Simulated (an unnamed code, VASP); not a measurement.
# Al3GaN4: VASP beside the unnamed code

The input INCAR:

```
ALGO = Fast
EDIFF = 1E-6
ENCUT = 520
GGA = PE
ISIF = 2
ISMEAR = 0
LASPH = T
LCHARG = F
LREAL = F
LWAVE = F
NBANDS = 31
NELM = 100
PREC = Accurate
SIGMA = 0.02
```

KPOINTS

```
k-points
0
Gamma
  6 8 4
```

The input POSCAR:

```
Al3GaN4
1.0
    4.9002149324     -0.0255914834      0.0216117055
   -0.0158772239      2.9950757702      0.0017189908
    0.0199495466      0.0029931930      5.1791266277
Al Ga N
3 1 4
Direct
    0.5037115685      0.4797916310      0.1435535526
   -0.0039735697      0.5486971780      0.8605133034
    0.0055868082     -0.0331025627      0.3251645972
    0.4898026220     -0.0029787827      0.6587235774
    0.1419356751      0.0082324467      0.6781820590
    0.1097781967      0.4899022146      0.1718198035
    0.5960152569      0.5361069418      0.8239762776
    0.6407444273     -0.0266522663      0.3380678292
```

Input for the unnamed code:

```yaml
crystal:
  lattice:
    - [4.9002149324, -0.0255914834, 0.0216117055]
    - [-0.0158772239, 2.9950757702, 0.0017189908]
    - [0.0199495466, 0.002993193, 5.1791266277]
  atoms:
    - { symbol: Al, position: [0.5037115685, 0.479791631, 0.1435535526] }
    - { symbol: Al, position: [-0.0039735697, 0.548697178, 0.8605133034] }
    - { symbol: Al, position: [0.0055868082, -0.0331025627, 0.3251645972] }
    - { symbol: Ga, position: [0.489802622, -0.0029787827, 0.6587235774] }
    - { symbol: "N", position: [0.1419356751, 0.0082324467, 0.678182059] }
    - { symbol: "N", position: [0.1097781967, 0.4899022146, 0.1718198035] }
    - { symbol: "N", position: [0.5960152569, 0.5361069418, 0.8239762776] }
    - { symbol: "N", position: [0.6407444273, -0.0266522663, 0.3380678292] }
basis:
  ecutwfc: 420
kpoints:
  mp_grid: { grid: [6, 8, 4] }
hamiltonian:
  xc: pbe
scf:
  occupations: { method: gaussian, width: 0.02 }
output:
  forces: true
  stress: true
  eigenvalues: true
```

Change from the starting cell: all atoms moved at random, cell strained at random.

Alike in both runs: task single point; functional PBE; k mesh 6 × 8 × 4; occupations gaussian, width 0.02 eV; no spin polarisation.

|  | VASP | unnamed code |
| --- | --- | --- |
| version | VASP 6.6.1 | unnamed code |
| potentials or method | VASP PAW PBE potentials, release 64 (Al, Ga_d, N) | scalar-relativistic, plane waves, PAW |
| plane-wave cutoff (eV) | 520 | 420 |
| valence electrons in the cell | 42 | 42 |

VASP gave:

```
gap on the k mesh at the Fermi level (eV)       : 3.85
least direct gap on the mesh (eV)               : 3.85
pressure (GPa)                                  : 42.9
largest component of the traceless stress (GPa) : 5.58
rms of the force components (eV/Å)              : 2.690
```

Problem. What did the unnamed code give for the same quantities?

Solution. gap on the k mesh at the Fermi level (eV): 3.83; least direct gap on the mesh (eV): 3.83; pressure (GPa): 43.2; largest component of the traceless stress (GPa): 5.73; rms of the force components (eV/Å): 2.708.

Atom by atom the forces differ by 0.039 eV/Å (rms over components). The functional is the same, so the differences come from potentials, cutoffs and numerics.

Caveats: so large a pressure means that the cell lies far from this level's equilibrium, or that cutoff or potentials fall short (VASP); forces of over 1 eV/Å show positions far from the minimum, so gaps and moduli don't describe the material at rest. A k mesh can miss the band edges.

How long it took:

|  | VASP | unnamed code |
| --- | --- | --- |
| wall time | not given | 14 s |
| run on | 1 core | 1 thread |
| processor | Intel Xeon 6975P-C (Granite Rapids) | Intel Xeon Platinum 8488C (Sapphire Rapids) |
| launch command | `mpirun -np 1 vasp_std > vasp.out` | `dft run input.yaml --threads 1 --pin off --max-ram 2560MiB --backend cpu --events-out ev --progress --plain --runs-dir out` |

Each run was timed once on a shared host, so it is rough. A time includes anything else that the run computed. The unnamed code was a development build.
